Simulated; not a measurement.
Runs of the program on NaCrO2. Symmetry: R-3m, No. 166, trigonal system. Conventional cell: a = 2.991 Å, b = 2.991 Å, c = 15.762 Å, α = 90.00°, β = 90.00°, γ = 120.00°. Cr (site symmetry -3m) is surrounded by 6 O at 2.02 Å. Na (site symmetry -3m) has 6 O at 2.34 Å as nearest neighbours. O (site symmetry 3m) is surrounded by 3 Cr at 2.02 Å. The cell is a database's computed one.

```tsv
task	k mesh	smearing	atoms under strain	points for each segment of the path	gap on the mesh (eV)	pressure (GPa)	moment (μB)	largest force (eV/Å)
single point	10 × 10 × 10	gaussian 0.011 eV	-	-	1.33	4.3	3.00	0.04
elastic constants	7 × 7 × 7	gaussian 0.01 eV	relaxed	-	1.40	4.4	3.00	-
band structure	10 × 10 × 10	fermi-dirac 0.05 eV	-	14	1.33	4.3	3.00	0.04
Born charges and dielectric tensor	10 × 10 × 10	gaussian 0.01 eV	-	-	1.33	-	3.00	-
phonons	7 × 7 × 7	gaussian 0.01 eV	-	-	(a)	-	3.00	-
```

Alike in all rows: level PBE; potentials or basis built-in PAW; spin collinear, ferromagnetic start; cell as given; cutoff (eV) 420.

**Question.** Estimate the missing entries.

**Answer.** (a) 1.41.

Caveats: a cell with one magnetic atom can't hold antiferromagnetic order, which such compounds often take; odd divisions of the mesh miss points on the zone boundary, where band edges often lie, so the gap on the mesh can be too wide (some runs); the cell is more than 3 GPa from zero pressure, which shifts response properties (some runs).

A k mesh can miss the band edges.

Timing: 5 timed runs behind this took 11 s to 2.4 min of wall time each (median 71 s), on 2 threads of Arm Neoverse V1 or Intel Xeon Platinum 8488C (Sapphire Rapids). Among them: PBE single point (4 atoms), 11 s; PBE band structure (4 atoms), 17 s; PBE elastic-constant run (4 atoms), 71 s; PBE phonon run, 2.4 min. This isn't a like-for-like benchmark. The hosts were shared, and the program was a development build.
